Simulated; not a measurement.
## RbMnO₄: ⁸⁵Rb NMR of the central transition

Cell: a COD entry whose atoms were relaxed with PBE, the cell held.

Space group Pnma (No. 62); a = 9.5411, b = 5.7392, c = 7.6363 Å.

| site | Wyckoff | site symmetry | x | y | z |
| --- | --- | --- | --- | --- | --- |
| Rb | 4c | .m. | 0.3156 | 0.2500 | 0.6571 |
| Mn | 4c | .m. | 0.4409 | 0.2500 | 0.1980 |
| O9 | 4c | .m. | 0.5970 | 0.2500 | 0.1192 |
| O13 | 4c | .m. | 0.3268 | 0.2500 | 0.0430 |
| O17 | 8d | 1 | 0.4191 | 0.0211 | 0.3177 |

One atom of each set is listed.

Computed with an electronic-structure code: DFT, PBE, plane waves and PAW, scalar-relativistic, 420 eV cutoff, Γ-centred 3×4×3 k-points, Fermi–Dirac smearing 0.02 eV.

⁸⁵Rb has I = 5/2 and Q = 276.0 mb (Pyykkö 2018); at 14.1 T its Larmor frequency is ν₀ = 58.2 MHz. Only the quadrupole interaction is simulated: positions count from each site's isotropic chemical shift, and shift anisotropy, dipolar and J coupling are left out.

Simulated pattern of one Rb site (static powder, Gaussian broadening 10 kHz):

| offset (kHz) | height |
| --- | --- |
| -174.2 | 0 |
| -167.3 | 1 |
| -160.4 | 10 |
| -153.5 | 26 |
| -146.6 | 30 |
| -139.7 | 31 |
| -132.8 | 32 |
| -125.9 | 33 |
| -119.0 | 34 |
| -112.1 | 35 |
| -105.2 | 36 |
| -98.3 | 38 |
| -91.4 | 39 |
| -84.5 | 41 |
| -77.6 | 43 |
| -70.6 | 45 |
| -63.7 | 47 |
| -56.8 | 50 |
| -49.9 | 53 |
| -43.0 | 57 |
| -36.1 | 62 |
| -29.2 | 70 |
| -22.3 | 83 |
| -15.4 | 96 |
| -8.5 | 92 |
| -1.6 | 87 |
| 5.3 | 92 |
| 12.2 | 100 |
| 19.1 | 82 |
| 26.0 | 54 |
| 32.9 | 38 |
| 39.8 | 34 |
| 46.7 | 32 |
| 53.6 | 30 |
| 60.5 | 28 |
| 67.5 | 27 |
| 74.4 | 23 |
| 81.3 | 9 |
| 88.2 | 1 |
| 95.1 | 0 |

Q: Which |C_Q| and η does the pattern imply?

A: The pattern spans 238 kHz before broadening and its centre of gravity is at -32.0 kHz, which fixes P_Q; the places of the horns and steps fix η. That gives P_Q = 17.6 MHz, |C_Q| = 15.9 MHz and η = 0.82. The sign of C_Q can't be read from the pattern.

Without spin–orbit coupling (the program notes it for Rb) the gradients can shift by some per cent, and by up to a factor of two, as the program warns.

The run behind this (24 atoms in its input) needed 2.7 min of wall time on one thread of Arm Neoverse V2. Launch command: `dft run input.yaml --threads 1 --pin off --max-ram 3072MiB --backend cpu --events-out ev --progress --plain --runs-dir out`. The host was shared with other jobs. The program was a development build.
